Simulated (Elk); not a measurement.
# ZrPbO3 under changes of volume

One of the cells (14.912 Å³/atom); the others are scaled copies at fixed shape and fractional positions:

```
Pb Zr O
1.0
     4.20893    0.00000    0.00000
     0.00000    4.20893    0.00000
     0.00000    0.00000    4.20893
Pb Zr O
1 1 3
Direct
  0.50000 0.50000 0.50000
  0.00000 0.00000 0.00000
  0.00000 0.50000 0.00000
  0.00000 0.00000 0.50000
  0.50000 0.00000 0.00000
```

The cell is a database's computed one.

* Program: Elk 11.2.3 (patched build)
* Functional: PBE
* Potentials or basis: APW+lo converged
* rgkmax: 10
* k mesh: 6 × 6 × 6
* Occupations: fermi-dirac, width 0.05 eV
* Spin: no spin polarisation

| volume (Å³/atom) | energy over the lowest point (meV/atom) | gap on the mesh (eV) |
| --- | --- | --- |
| 14.018 | ? | ? |
| 14.316 | 4.26 | 2.40 |
| 14.614 | 0.00 | 2.34 |
| 14.912 | 1.78 | 2.28 |
| 15.211 | 8.94 | 2.22 |
| 15.509 | 20.92 | 2.16 |
| 15.807 | 37.24 | 2.11 |

**Question.** What does the run at 14.018 Å³/atom give?

**Answer.** Energy over the lowest point 15.24 meV/atom; gap on the mesh 2.46 eV.

Worked out: A Birch-Murnaghan fit of order 3 (a polynomial in V^(-2/3)) to the other rows has its minimum at 14.67 Å³/atom with B0 = V·E''(V) = 155 GPa and B' = 4.4. It gives 15.20 meV/atom at 14.018 Å³/atom, against the run's 15.24. A straight line through the other rows of the gap, of slope -2.96 eV per unit of ln V, extrapolates to 2.46 eV, against the run's 2.46.

Energies are extrapolated to zero smearing.

Caveats: spin-orbit coupling is left out, which as a rule narrows the gap of such compounds by several tenths of an eV; some core charge leaks from the spheres.

A mesh can miss the band edges.

Run times: 7 timed runs behind this (PBE equation of state; inputs of 5 atoms) took 5.2 to 6.1 min of wall time each (median 5.8 min), on 8 threads of Arm Neoverse N1. Launch command: `OMP_NUM_THREADS=8 elk`. The hosts were shared with other jobs, which can slow a run.
